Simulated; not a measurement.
input.yaml for MgCl₂

```yaml
crystal:
  lattice:
    - [3.6443358841, 0.0, 0.0]
    - [-1.8221679421, 3.1560874556, 0.0]
    - [0.0, 0.0, 5.95717175]
  atoms:
    - { symbol: Mg, position: [0.0, 0.0, 0.0] }
    - { symbol: Cl, position: [0.3333333333, 0.6666666667, 0.22899248] }
    - { symbol: Cl, position: [0.6666666667, 0.3333333333, 0.77100752] }
total_charge: -2
basis:
  ecutwfc: 420
kpoints:
  mp_grid: { grid: [6, 6, 4] }
hamiltonian:
  xc: pbe
scf:
  occupations: { method: gaussian, width: 0.1 }
  eigensolver: { kind: davidson }
  max_iter: 30
  convergence: { dr2_threshold: "1e-8 eV" }
output:
  forces: true
  stress: true
  eigenvalues: true
```

Command:

```bash
dft run input.yaml --threads 1 --pin off --max-ram 1331MiB --backend cpu --events-out ev --progress --plain --runs-dir out
```

From the log (HF is the Harris–Foulkes energy, dr2 the density residual in eV):

```text
Warning: output.stress: scf.convergence.dr2_threshold = 1e-8 eV is looser than the 3e-10 eV advised for a printed stress (1e-10 eV for each atom of the cell: 3). What an SCF threshold leaves in a stress goes as its square root, and in the free energy as the threshold itself …
Pseudopotential: Mg, paw, valence charge 10, recommended cutoff 420 eV (normal)
Pseudopotential: Cl, paw, valence charge 7, recommended cutoff 420 eV (normal)
Crystal: 3 atoms, lattice volume = 68.518 Å³
Basis set: ecut = 420 eV, 1315 PW (Γ), exchange–correlation on 50×50×80 points (8 copies of the dense FFT grid, shifted against one another)
Bands: 17, of which v1, the nominal top of the filled ones, is band 13 counted from 1 (12 counted from 0)
Symmetry: 12 space group operations
Space group: P-3m1 (ITA 164), of the structure as read, at distance tolerance 4.1e-5 Å
k-points: 24 of 144
Initial density: superposition of atomic densities (neutral atoms scaled as one to the charged cell's electrons: chi_scale 0, normalization atom), corrected by the library's trained network
SCF iter   1: HF=-4079.216507 eV  Δρ=1.51e-1  dr2=2.59e1
SCF iter   2: HF=-4073.849491 eV  Δρ=9.17e-2  dr2=8.71e0
SCF iter   3: HF=-4070.887527 eV  Δρ=1.31e-2  dr2=3.19e-1
SCF iter   4: HF=-4070.836177 eV  Δρ=3.69e-3  dr2=1.14e-2
   ...
SCF iter   7: HF=-4070.836787 eV  Δρ=9.64e-5  dr2=8.37e-6
SCF iter   8: HF=-4070.836832 eV  Δρ=1.86e-5  dr2=2.75e-7
SCF iter   9: F=-4070.836832 eV  HF=-4070.836832 eV  Δρ=3.40e-6  dr2=9.63e-9
the search or the solves at the SCF's close seem to have found levels that the self-consistency loop had missed (the run counts 1). By its estimate they hold under 1e-12 electrons; where the run keeps them, the occupations were computed again with them
SCF 1 converged in 9 iterations: F = -4070.836832 eV  dr2 = 9.63e-9
  Residual-converged pass: ⟨swp⟩=4.2  max |occ|·‖R‖ = 2.0e-6 eV (tolerance 2.1e-6 eV) dr2=9.83e-9  dr2_onsite=5.62e-10  max |Δocc| = 4.3e-8
SCF converged after 9 iterations
Free energy (F): -4070.836832 eV
E sigma→0 (E₀):  -4070.825828 eV
Entropy (-TS):   -0.022009 eV (-7.336 meV/atom)
Fermi energy:    8.851587 eV
--- Forces (eV/Å), atoms counted from 1 ---
  atom   1  Mg     0.00000000    -0.00000000     0.00000000
  atom   2  Cl     0.00000000     0.00000000     1.15905727
  atom   3  Cl    -0.00000000     0.00000000    -1.15905727
--- Stress (GPa, compression-positive) ---
       16.337334      -0.000000      -0.000000
       -0.000000      16.337334      -0.000000
       -0.000000      -0.000000      10.122239
  P = ⅓ Tr σ = 14.2656 GPa (142.656 kbar)
```

Settings here are deliberately varied, not converged. The charged cell sits in a uniform compensating background.

Cost: of two timed runs behind this (PBE single point; inputs of 3 atoms), the shorter needed 3.1 s of wall time and the longer 5.8 s, on one thread (processor not recorded). The program was a development build.
